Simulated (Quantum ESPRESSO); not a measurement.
Crystal: ZrO2.

```xyz
3
Lattice="0.0000 2.5451 2.5451 2.5451 0.0000 2.5451 2.5451 2.5451 0.0000" Properties=species:S:1:pos:R:3 pbc="T T T"
Zr    0.0000    0.0000    0.0000
O     3.8176    3.8176    3.8176
O     1.2725    1.2725    1.2725
```

Measurements of this composition are mostly on another form, of space group No. 14.

Program: Quantum ESPRESSO 7.5. Alike in all runs: no spin polarisation; cell as given.

Task: Order these runs on this cell by their band gap on the k mesh, lowest first.
A. level PBE+U; potentials or basis SSSP 1.3 efficiency PBE; U Zr d U = 2 eV; k mesh 9 × 9 × 9; cutoff (eV) 748; smearing fermi-dirac 0.05 eV; hubbard projectors ortho-atomic; mixing beta 0.3; SCF threshold 6e-10 Ry; dos occupations tetrahedra_opt; mesh quality not flagged
B. level PBE+U; potentials or basis SSSP 1.3 efficiency PBE; U Zr d U = 4 eV; k mesh 9 × 9 × 9; cutoff (eV) 748; smearing fermi-dirac 0.05 eV; hubbard projectors ortho-atomic; mixing beta 0.3; SCF threshold 6e-10 Ry; dos occupations tetrahedra_opt; mesh quality not flagged
C. level PBE0; potentials or basis SG15 PBE 1.2; k mesh 5 × 5 × 5; cutoff (eV) 1197; smearing fixed; mixing beta 0.5; SCF threshold 1e-07 Ry; q mesh for exact exchange 5 × 5 × 5; mesh quality coarse
D. level PBE+U; potentials or basis SSSP 1.3 efficiency PBE; U Zr d U = 8 eV; k mesh 9 × 9 × 9; cutoff (eV) 748; smearing fermi-dirac 0.05 eV; hubbard projectors ortho-atomic; mixing beta 0.3; SCF threshold 6e-10 Ry; dos occupations tetrahedra_opt; mesh quality not flagged
E. level PBE+U; potentials or basis SSSP 1.3 efficiency PBE; U Zr d U = 1 eV; k mesh 9 × 9 × 9; cutoff (eV) 748; smearing fermi-dirac 0.05 eV; hubbard projectors ortho-atomic; mixing beta 0.3; SCF threshold 6e-10 Ry; dos occupations tetrahedra_opt; mesh quality not flagged

Result: E (3.64 eV), A (3.89 eV), B (4.42 eV), D (5.49 eV), C (5.93 eV).

Caveats: some runs use coarse meshes; an odd mesh through Γ misses points on the zone boundary, where band edges often lie.

Time and hardware: 5 timed runs behind this (inputs of 3 atoms) took 92 s to 8.4 min of wall time each (median 94 s), on 1 to 2 threads or MPI ranks of Arm Neoverse V1 or Arm Neoverse V2. Among them: PBE0 single point, 8.4 min on 2 MPI ranks. Launch command of the longest: `OMP_NUM_THREADS=1 mpirun -n 2 pw.x -nk 2 -in pw.in > pw.out`. The hosts were shared with other jobs, which can slow a run.
